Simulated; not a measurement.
**CuO: the effect of target pressure**

The system is CuO.

```xyz
4
Lattice="1.9910 -2.1536 0.0000 1.9910 2.1536 0.0000 0.0000 0.0000 5.1559" Properties=species:S:1:pos:R:3 pbc="T T T"
Cu    0.9955   -1.0768    0.0000
Cu    0.9955    1.0768    2.5780
O     1.9910    0.0000    1.2890
O     1.9910    0.0000    3.8669
```

Measurements of this composition are mostly on another form, of space group No. 15.

Alike in all runs:

* Program: an electronic-structure code
* Task: relaxation of cell and atoms
* Functional: PBE
* Potentials or basis: built-in PAW
* Cutoff: 420 eV (not typed: the program's choice for these potentials)
* k mesh: 9 × 9 × 5
* Occupations: fermi-dirac, width 0.05 eV
* Spin: no spin polarisation

Each run relaxes the cell or the atoms first.

| target pressure | relaxed volume (Å³/atom) |
| --- | --- |
| 0 GPa | 11.20 |
| 2 GPa | 11.04 |
| 5 GPa | 10.82 |
| 10 GPa | ? |
| 20 GPa | 9.49 |
| 30 GPa | 8.92 |

Task: What does the run with target pressure 10 GPa give?

Result: Relaxed volume 10.50 Å³/atom.

Worked out: A parabola through the other rows of the relaxed volume, of slope -0.0855 Å³/atom per GPa there, gives 10.31 Å³/atom, against the run's 10.50.

Caveats: the plane-wave basis is chosen anew once the cell has moved, so the energies of steps on either side of that aren't comparable; the run has no spin polarisation; the volume moved by over 15 % (some runs).

Cost: 6 timed runs behind this (PBE cell relaxation; inputs of 4 atoms) took 28 to 55 s of wall time each (median 34 s), on 2 threads of Arm Neoverse V1. Launch command: `dft run input.yaml --threads 2 --pin off --max-ram 5632MiB --backend cpu --events-out ev --progress --plain --runs-dir out`. The hosts were shared, and the program was a development build.
